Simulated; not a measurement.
**Ca2TiSi2SnO10 — 119Sn Mössbauer parameters**

Cell: a computed structure from the Materials Project (it need not be an observed phase), atoms as given.

Space group P-1 (No. 2); a = 5.5641, b = 5.5700, c = 7.2228 Å, α = 104.08°, β = 104.23°, γ = 105.66°.

| site | Wyckoff | site symmetry | x | y | z |
| --- | --- | --- | --- | --- | --- |
| Ca | 2i | 1 | 0.1728 | 0.8380 | 0.7553 |
| Ti | 1e | -1 | 0.5000 | 0.5000 | 0.0000 |
| Si | 2i | 1 | 0.1761 | 0.8145 | 0.2465 |
| Sn | 1h | -1 | 0.5000 | 0.5000 | 0.5000 |
| O7 | 2i | 1 | 0.2378 | 0.1092 | 0.4066 |
| O8 | 2i | 1 | 0.1214 | 0.2514 | 0.9128 |
| O11 | 2i | 1 | 0.5773 | 0.4217 | 0.2409 |
| O13 | 2i | 1 | 0.6104 | 0.1894 | 0.8783 |
| O14 | 2i | 1 | 0.1735 | 0.6072 | 0.3767 |

One atom of each set is listed.

Method: Kohn–Sham DFT, r2SCAN, plane waves and PAW, scalar-relativistic, 500 eV cutoff, Γ-centred 5×5×4 k-points, Fermi–Dirac smearing 0.02 eV.

Isomer shifts (against SnO₂) follow from the electron density at the nucleus, δ = α(ρ − ρ₀), with α = 0.093 mm s⁻¹ a₀³ and ρ₀ = 183072.84 a₀⁻³ from a line fitted to 8 measured compounds at this level of theory (rms miss 0.14 mm/s). ΔE_Q = ½eQV_zz(1 + η²/3)^½ with Q = -0.132 b for the 23.9 keV state.

(1) Where do the absorption lines lie?

Answers

(1) Sn (1 atom a cell): δ = 0.00, |ΔE_Q| = 1.18 mm/s, a doublet at -0.59 and 0.59 mm/s.

At this cell the r2SCAN pressure is -6 GPa, so with r2SCAN the cell would shrink if it were relaxed. The entry's cell may itself be off. The largest force is 0.4 eV/Å, so the atoms aren't at the calculated equilibrium and relaxing them would move these values. Without spin–orbit coupling (the program notes it for Sn) the gradients can shift by some per cent, and by up to a factor of two, as the program warns. With these PAW files V_zz is typically within 2 to 3 % of all-electron values, but misses above 10 % occur on Sn.

Time and hardware: the run behind this (16 atoms in its input) took 89 s of wall time on one thread of Intel Xeon Platinum 8488C (Sapphire Rapids). Launch command: `dft run input.yaml --threads 1 --pin off --max-ram 2560MiB --backend cpu --events-out ev --progress --plain --runs-dir out`. The host was shared, so the time is rough. The program was a development build.
